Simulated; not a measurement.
## Ti$_{2}$O$_{3}$: a faulty run and its cure

Someone meant to compute Ti$_{2}$O$_{3}$ with PBE, plane waves and PAW and wrote this input.

```yaml
crystal:
  lattice:
    - [2.5745011249, 1.4863889175, 4.54733]
    - [-2.5745011249, 1.4863889175, 4.54733]
    - [0.0, -2.972777835, 4.54733]
  atoms:
    - { symbol: Ti, position: [0.845, 0.845, 0.845] }
    - { symbol: Ti, position: [0.655, 0.655, 0.655] }
    - { symbol: Ti, position: [0.155, 0.155, 0.155], spin: 2.0 }
    - { symbol: Ti, position: [0.345, 0.345, 0.345] }
    - { symbol: O, position: [0.067, 0.433, 0.75] }
    - { symbol: O, position: [0.75, 0.067, 0.433] }
    - { symbol: O, position: [0.433, 0.75, 0.067] }
    - { symbol: O, position: [0.933, 0.567, 0.25] }
    - { symbol: O, position: [0.25, 0.933, 0.567] }
    - { symbol: O, position: [0.567, 0.25, 0.933] }
basis:
  ecutwfc: 420
kpoints:
  mp_grid: { grid: [12, 12, 12] }
hamiltonian:
  xc: pbe
scf:
  occupations: { method: gaussian, width: 0.1 }
output:
  forces: true
  stress: true
  eigenvalues: true
  populations: true
magnetization:
  spin_polarized: false
```

Command:

```bash
dft run input.yaml --threads 2 --pin off --max-ram 5120MiB --backend cpu --events-out ev --progress --plain --runs-dir out
```

From the log:

```text
Error: inconsistent input (magnetization.spin_polarized): false but per-atom `spin:`, `per_species`, `initial_magnetization`, `magnetic_field`, or `spin_locking` is set
```

Question: Why did this happen?

Answer: The fault is starting moments without spin polarisation. Moments need two spin channels. The cure is the moments removed, as this run is meant to be without spin (a magnetic crystal would need spin polarisation switched on instead).

Mended input, as a difference:

```diff
 crystal:
   atoms:
-    - { symbol: Ti, position: [0.155, 0.155, 0.155], spin: 2.0 }
+    - { symbol: Ti, position: [0.155, 0.155, 0.155] }
-magnetization:
-  spin_polarized: false
```

Result of the mended run: a pressure of 1.08 GPa, a largest force of 0.205 eV/Å, no gap.

The mended run took 35 s on 2 threads of Intel(R) Xeon(R) Processor @ 2.70GHz, on a shared host, peak memory 0.93 GiB.